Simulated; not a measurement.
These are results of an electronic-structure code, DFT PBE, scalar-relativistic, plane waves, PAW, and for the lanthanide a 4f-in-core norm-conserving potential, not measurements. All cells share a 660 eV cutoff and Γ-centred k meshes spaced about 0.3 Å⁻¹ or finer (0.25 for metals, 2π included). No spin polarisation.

These are static total energies at zero pressure.

Two relaxed structures of NdAs:

A.

```cif
data_structure
_symmetry_space_group_name_H-M 'Fm-3m'
_symmetry_Int_Tables_number 225
_cell_length_a 6.0284
_cell_length_b 6.0284
_cell_length_c 6.0284
_cell_angle_alpha 90.000
_cell_angle_beta 90.000
_cell_angle_gamma 90.000
_cell_volume 219.08
loop_
_atom_site_label
_atom_site_type_symbol
_atom_site_symmetry_multiplicity
_atom_site_Wyckoff_symbol
_atom_site_fract_x
_atom_site_fract_y
_atom_site_fract_z
_atom_site_occupancy
Nd1 Nd 4 a 0.00000 0.00000 0.00000 1
As1 As 4 b 0.50000 0.00000 0.00000 1
```

B.

```cif
data_structure
_symmetry_space_group_name_H-M 'Cmmm'
_symmetry_Int_Tables_number 65
_cell_length_a 4.5828
_cell_length_b 5.7977
_cell_length_c 3.8680
_cell_angle_alpha 90.000
_cell_angle_beta 90.000
_cell_angle_gamma 90.000
_cell_volume 102.77
loop_
_atom_site_label
_atom_site_type_symbol
_atom_site_symmetry_multiplicity
_atom_site_Wyckoff_symbol
_atom_site_fract_x
_atom_site_fract_y
_atom_site_fract_z
_atom_site_occupancy
Nd1 Nd 2 d 0.00000 0.00000 0.50000 1
As1 As 2 b 0.50000 0.00000 0.00000 1
```

Question: Which is lower in energy, and by how much?

Answer: A is lower, by 0.39 eV/atom. A has the rock salt type, space group Fm-3m (No. 225), 27.4 Å³/atom and no gap on its mesh; B has space group Cmmm (No. 65), 25.7 Å³/atom and no gap. Counting As atoms around Nd (those within 1.25 times the shortest such distance or 1.15 times the sum of covalent radii, 1.27 where that leaves under three; a plus sign parts nearer from farther groups), A has Nd 6 and B has Nd 4+4. The lower one is the more open, so pressure narrows the difference. In A, Nd is surrounded by 6 As at 3.01 Å; As is surrounded by 6 Nd at 3.01 Å. In B, Nd is surrounded by 4 As at 3.00 Å, 4 As at 3.48 Å and 6 Nd at 3.70–3.87 Å; around As lie 4 Nd at 3.00 Å, 4 Nd at 3.48 Å and 6 As at 3.70–3.87 Å. Both come from trial cells of a structure search. A has the structure into which a cell as deposited in COD relaxes.

With atoms moved at random, A came back. B had no clear such test and can be a saddle point.

The lanthanide is trivalent by construction, without f bands, f moments or other valences.

Wall-clock times, where recorded: PBE cell relaxation (4 runs, 2 atoms), 36 s to 2.4 min each on one thread; PBE phonon run, 49 s on 3 threads. They ran on Arm Neoverse V2. Launch command of the longest: `dft run input.yaml --threads 1 --pin off --max-ram 2816MiB --backend cpu --events-out ev --progress --plain --runs-dir out`. This isn't a like-for-like benchmark. The hosts were shared, and the program was a development build.
